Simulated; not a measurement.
# Does Al2GaN3 in Cm form from AlN and GaN?

Plane-wave DFT with scalar-relativistic PAW potentials, cutoff 420 eV, Γ-centred meshes chosen by cell and gap, Gaussian smearing with energies taken to zero width. Every cell was relaxed (cell and atoms) in a run of its own, within the symmetry of its start. Functional: PBE.

The ternary relaxed to Cm, 12 atoms in the computed cell, a = 11.579 Å, b = 3.158 Å, c = 7.479 Å, β = 104.8°; sites (symmetry × multiplicity) Al m × 2 + m × 2 + m × 2 + m × 2, Ga m × 2 + m × 2, N m × 2 + m × 2 + m × 2 + m × 2 + m × 2 + m × 2.

Total energies hold large constants for each element; a whole number of eV per atom of each element is taken off below, which cancels in a balanced reaction.

```csv
compound,lowest structure computed,structures tried,V (Å³/atom),gap on mesh (eV),"E (eV per formula unit, common shift removed)"
Al2GaN3,Cm,2,11.02,3.14,-5.3853
AlN,P6_3mc,4,10.65,4.03,-2.2540
GaN,P6_3mc,7,11.76,1.71,-0.9188
```

Problem. Balance the reaction and work out its energy at 0 K.

Solution. The balance is 2 AlN + GaN → Al2GaN3. ΔE = 0.041 eV per formula unit, 6.9 meV/atom, and the volume changes by 0.0 %. This form of the ternary lies above these binaries, so at 0 K it is at best metastable, by at least this much: a few tens of meV per atom are within reach of entropy at synthesis temperatures (k_BT is 86 meV at 1000 K), though mixing entropy favours a disordered solid solution, not this ordered cell. Against the elements it is bound by 1.05 eV/atom, many times the size of this reaction energy: the binaries together are bound more strongly still, and stability is decided by the small difference. A lower form of a binary that wasn't tried would raise the value, and a lower form of the ternary would lower it.

Timing: 6 timed runs behind this took 1.9 s to 2.7 min of wall time each (median 17 s), on 1 to 4 threads of various AMD EPYC, Arm Neoverse and Intel Xeon processors (where recorded). Launch command of the longest: `dft run input.yaml --threads 2 --pin off --max-ram 5120MiB --backend cpu --events-out ev --progress --plain --runs-dir out`. Some hosts were shared with other jobs. The program was a development build.
